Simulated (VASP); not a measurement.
# SiO2 under changes of volume

One of the cells (12.183 Å³/atom); the others are scaled copies at fixed shape and fractional positions:

```xyz
9
Lattice="4.8596 0.0000 0.0000 -2.4298 4.2086 0.0000 0.0000 0.0000 5.3610" Properties=species:S:1:pos:R:3 pbc="T T T"
Si    2.2521    0.0000    1.7870
Si    3.7336    1.9504    3.5740
Si    1.3038    2.2582    0.0000
O     2.7829    2.4790    4.7671
O     3.1853    0.5590    2.9801
O     1.3213    1.1706    1.1931
O    -1.1085    3.0380    2.3809
O     0.7554    3.6496    0.5939
O     0.3531    1.7296    4.1679
```

The cell comes from a database or a generator and needn't be the stable form of this composition.

| Property | Result |
| --- | --- |
| Program | VASP 6.6.1 |
| Functional | LDA |
| Potentials or basis | VASP PAW LDA potentials, release 64 (Si, O) |
| Cutoff | 520 eV |
| k mesh | 6 × 6 × 4 |
| Occupations | gaussian, width 0.02 eV |
| Spin | no spin polarisation |

| volume (Å³/atom) | energy over the lowest point (meV/atom) | pressure (GPa) | gap on the mesh (eV) | largest force (eV/Å) |
| --- | --- | --- | --- | --- |
| 11.695 | 15.02 | 9.3 | 6.13 | 0.533 |
| 11.939 | 4.08 | 4.6 | 5.98 | 0.258 |
| 12.183 | 0.00 | 0.3 | 5.83 | 0.006 |
| 12.426 | ? | ? | ? | ? |
| 12.670 | 9.92 | -7.1 | 5.53 | 0.445 |

Problem. What does the run at 12.426 Å³/atom give?

Solution. Energy over the lowest point 2.15 meV/atom; pressure -3.6 GPa; gap on the mesh 5.68 eV; largest force 0.229 eV/Å.

Worked out: A Birch-Murnaghan fit of order 2 (a polynomial in V^(-2/3)) to the other rows has its minimum at 12.22 Å³/atom with B0 = V·E''(V) = 202 GPa at fixed shape and positions, which overstates the stiffness. It gives 2.15 meV/atom at 12.426 Å³/atom, against the run's 2.15, and -dE/dV = -3.3 GPa, against -3.6. A straight line through the other rows of the gap, of slope -7.5 eV per unit of ln V, gives 5.68 eV, against the run's 5.68.

Energies are extrapolated to zero smearing.

A mesh can miss the band edges.

Time and hardware: 5 timed runs behind this (LDA equation of state; inputs of 9 atoms) needed 12 to 17 s of wall time each (median 13 s), on 4 MPI ranks of Intel Xeon Platinum 8488C (Sapphire Rapids). Launch command: `mpirun -np 4 vasp_std > vasp.out`. The hosts were shared, so the times are rough.
